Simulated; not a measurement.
**Calculated quadrupolar parameters for SrLu₂O₄**

The cell is a Materials Project structure (computed, not necessarily an observed phase), taken as it stands.

Space group Cmcm (No. 63); a = 3.3126, b = 10.9466, c = 11.0249 Å.

| site | Wyckoff | site symmetry | x | y | z |
| --- | --- | --- | --- | --- | --- |
| Sr | 4c | m2m | 0.5000 | 0.1107 | 0.7500 |
| Lu | 8f | m.. | 0.5000 | 0.6340 | 0.4283 |
| O7 | 4b | 2/m.. | 0.5000 | 0.0000 | 0.5000 |
| O9 | 4c | m2m | 0.5000 | 0.5539 | 0.2500 |
| O10 | 8f | m.. | 0.5000 | 0.7362 | 0.6068 |

One atom of each set is listed; the run and its k-mesh use a cell of 14 atoms with edges of 5.72, 5.72, 11.02 Å.

Level of theory: DFT, PBE, plane waves and PAW, scalar-relativistic, 420 eV cutoff, Γ-centred 7×7×2 k-points, Fermi–Dirac smearing 0.02 eV.

V_zz is the principal component of the electric field gradient with the largest magnitude, η = (V_xx − V_yy)/V_zz and C_Q = eQV_zz/h.

⁸⁷Sr: I = 9/2, Q = 305.0 mb; Lu-175: I = 7/2, Q = 3490 mb; O-17: I = 5/2, Q = -25.58 mb. Nuclear quadrupole moments: year-2017 set (Pyykkö).

| site | atoms | first shell | V_xx, V_yy, V_zz (10²¹ V/m²) | η | C_Q (MHz) |
| --- | --- | --- | --- | --- | --- |
| Sr | 2 | 8 O at 2.45–3.01 Å; also 2 Sr at 3.31 Å | -1.90, -3.48, 5.38 | 0.29 | 39.6 |
| Lu | 4 | 6 O at 2.15–2.35 Å | 2.01, 14.89, -16.90 | 0.76 | -1427 |
| O7 | 2 | 4 Lu at 2.35 Å; also 2 Sr at 3.01 Å | -0.68, -0.74, 1.42 | 0.04 | -0.880 |
| O9 | 2 | 2 Lu at 2.15 Å, 2 Sr at 2.45 Å | -0.16, -0.89, 1.06 | 0.69 | -0.653 |
| O10 | 4 | 3 Lu at 2.22–2.26 Å, 2 Sr at 2.67 Å | 0.64, 1.19, -1.83 | 0.30 | 1.13 |

The largest force is 0.3 eV/Å, so the atoms aren't at the calculated equilibrium and relaxing them would move these values. Without spin–orbit coupling the gradients at and beside Lu can be off by some per cent, at some sites by more.

Hardware: 1 thread of Arm Neoverse V1 (aarch64; 8 cores open to the job, memory cap 2.5 GiB, no GPU), a shared host with a load of 0.5 a core. Wall time 72 s, CPU time 72 s, peak memory 0.82 GiB.
